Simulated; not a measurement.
The calculation used an electronic-structure code, DFT PBE, scalar-relativistic, plane waves, PAW. Settings: cutoff 420 eV, Γ-centred meshes spaced at most about 0.3 Å⁻¹, and about 0.25 Å⁻¹ or finer for metals (2π included), Gaussian smearing. Spin is collinear in cells that carry moments; the others ran without spin or lost their moments.

Each guess is relaxed in cell and atoms at zero pressure, on a coarse mesh first where it starts far from rest and then on a converged one. The steps can't lower the symmetry of the start, but it can rise. Energies are static (0 K, no zero-point motion).

Two unrelaxed guesses for RuBr3:

A. (collinear spin from parallel moments)

```cif
data_structure
_symmetry_space_group_name_H-M 'P-6m2'
_symmetry_Int_Tables_number 187
_cell_length_a 5.6087
_cell_length_b 5.6087
_cell_length_c 4.1292
_cell_angle_alpha 90.000
_cell_angle_beta 90.000
_cell_angle_gamma 120.000
_cell_volume 112.49
loop_
_atom_site_label
_atom_site_type_symbol
_atom_site_symmetry_multiplicity
_atom_site_Wyckoff_symbol
_atom_site_fract_x
_atom_site_fract_y
_atom_site_fract_z
_atom_site_occupancy
Ru1 Ru 1 f 0.66667 0.33333 0.50000 1
Br1 Br 3 k 0.16930 0.83070 0.50000 1
```

B. (collinear spin from parallel moments)

```cif
data_structure
_symmetry_space_group_name_H-M 'Pmm2'
_symmetry_Int_Tables_number 25
_cell_length_a 5.3318
_cell_length_b 6.1830
_cell_length_c 4.0052
_cell_angle_alpha 90.000
_cell_angle_beta 90.000
_cell_angle_gamma 90.000
_cell_volume 132.04
loop_
_atom_site_label
_atom_site_type_symbol
_atom_site_symmetry_multiplicity
_atom_site_Wyckoff_symbol
_atom_site_fract_x
_atom_site_fract_y
_atom_site_fract_z
_atom_site_occupancy
Ru1 Ru 1 a 0.00000 0.00000 0.62171 1
Br1 Br 2 e 0.82970 0.00000 0.10605 1
Br2 Br 1 c 0.50000 0.00000 0.85050 1
```

Question: Do they relax into the same structure? If not, which is lower?

Answer: No. B ends lower, by 0.87 eV/atom. A: P-6m2 at 28.1 Å³/atom → P6/mmm at 27.9 Å³/atom; B: Pmm2 at 33.0 Å³/atom → Pmmm at 27.7 Å³/atom. Counting Br atoms around Ru (those within 1.25 times the shortest such distance or 1.15 times the sum of covalent radii, 1.27 where that leaves under three), the end of A has Ru 6 and the end of B has Ru 4. End of A. Conventional cell: a = 5.892 Å, c = 3.710 Å. Ru has 6 Br at 2.95 Å and 2 Ru at 3.71 Å; Br has 4 Br at 2.95 Å, 2 Ru at 2.95 Å and 2 Br at 3.71 Å. End of B. Conventional cell: a = 2.955 Å, b = 3.659 Å, c = 10.238 Å. Around Ru lie 4 Br at 2.46 Å and 2 Ru at 2.95 Å; around Br on a site of symmetry mm2 lie 2 Ru at 2.46 Å; Br on a site of symmetry mmm is surrounded by 2 Br at 2.95 Å.

Ends held by symmetry can be saddle points. Neither end is the lowest form computed: that has space group P6_3/mcm (No. 193), is reached from a measured cell (COD) and lies 0.47 eV/atom below the better end. Even the lowest of the cells shown lies +0.15 eV/atom against the elements. No dispersion correction is applied, so the spacing and binding between layers, chains or molecules are poorly described (Pmmm, P6/mmm), and this can change margins and order among such cells. In Pmmm an odd number of electrons in the primitive cell allows no gap without spin; a larger cell or a magnetic state could open one. Another magnetic order may lie lower. Some candidate types were left out of the draw beforehand, so a known form may be missing.
